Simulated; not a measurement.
**YPO₄, one structure, two calculations**

Cell: a structure deposited in the COD whose atoms were relaxed with PBE, the cell held.

Space group I4_1/amd:1 (No. 141); a = 6.8817, c = 6.0177 Å.

```
site  Wyckoff  site symmetry       x       y       z
   Y       4a           -4m2  0.0000  0.5000  0.2500
   P       4b           -4m2  0.0000  0.0000  0.5000
   O      16h            .m.  0.0000  0.1760  0.3394
```

One atom of each set is listed; the run and its k-mesh use a cell of 12 atoms with edges of 5.72, 5.72, 5.72 Å.

First run. All values are calculated (DFT, PBE, plane waves and PAW, scalar-relativistic, 420 eV cutoff, Γ-centred 5×5×5 k-points, Fermi–Dirac smearing 0.02 eV), not measured.

| site | V_zz (10²¹ V/m²) | η |
| --- | --- | --- |
| Y | -2.36 | 0.00 |
| P | -0.69 | 0.00 |
| O | 9.07 | 0.17 |

Second run. The same atoms and settings, except that spin–orbit coupling is included (fully relativistic PAW files).

**Question.** What does the second run give?

**Answer.** 

```json
{"site": "Y", "V_zz": "-2.36", "η": "0.00", "change of V_zz": "0.00"}
{"site": "P", "V_zz": "-0.69", "η": "0.00", "change of V_zz": "0.00"}
{"site": "O", "V_zz": "9.07", "η": "0.17", "change of V_zz": "0.00"}
```

No V_zz moves by more than 0.01.

At this cell the principal stresses reach 5 GPa in size with PBE, which can matter for small gradients.

Run times: of two timed runs behind this (inputs of 12 atoms), the shorter needed 26 s of wall time and the longer 1.8 min, on one thread of Arm Neoverse V2. Launch command: `dft run input.yaml --threads 1 --pin off --max-ram 2560MiB --backend cpu --events-out ev --progress --plain --runs-dir out`. The hosts were shared, so the times are rough. The program was a development build.
